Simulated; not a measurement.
Crystal: SiO2 (Cristobalite).

```
CELL_PARAMETERS angstrom
4.98200 0.00000 0.00000
0.00000 4.98200 0.00000
0.00000 0.00000 6.96300
ATOMIC_POSITIONS crystal
Si 0.79897 0.20103 0.75000
Si 0.70103 0.70103 0.50000
Si 0.20103 0.79897 0.25000
Si 0.29897 0.29897 0.00000
O 0.10347 0.23989 0.82187
O 0.26011 0.60347 0.07187
O 0.89653 0.76011 0.32187
O 0.73989 0.39653 0.57187
O 0.60347 0.26011 0.92813
O 0.76011 0.89653 0.67813
O 0.39653 0.73989 0.42813
O 0.23989 0.10347 0.17813
```

Base run:

| Property | Result |
| --- | --- |
| Program | unnamed code |
| Functional | BLYP |
| Potentials or basis | built-in PAW |
| Cutoff | 420 eV |
| Density cutoff | 1680 eV |
| k mesh | 6 × 6 × 4 |
| Occupations | fermi-dirac, width 0.05 eV |
| Spin | no spin polarisation |

Its results: band gap on the k mesh 5.78 eV, direct; pressure 7.5 GPa; largest force 0.407 eV/Å.

Q: The run is repeated on the same cell with these changes: functional from BLYP to revPBE. What comes out?

A: Band gap on the k mesh 5.99 eV, direct; pressure 8.5 GPa; largest force 0.508 eV/Å.

Caveats: the potentials were made for another functional, which shifts forces and pressure; the cell was measured hot, at 340 K; the PAW data sets come from PBE, with cores solved anew for the run's functional, which leaves a small shift of forces and pressure.

Not every run made on this cell is shown here.

Wall-clock times with 12 atoms in the input: BLYP band structure, 24 s; revPBE band structure, 27 s. They ran on 4 threads of Arm Neoverse V2. Launch command: `dft run input.yaml --threads 4 --pin off --max-ram 11264MiB --backend cpu --events-out ev --progress --plain --runs-dir out`. The times give a sense of scale, and aren't a controlled comparison. The hosts were shared with other jobs. The program was a development build.
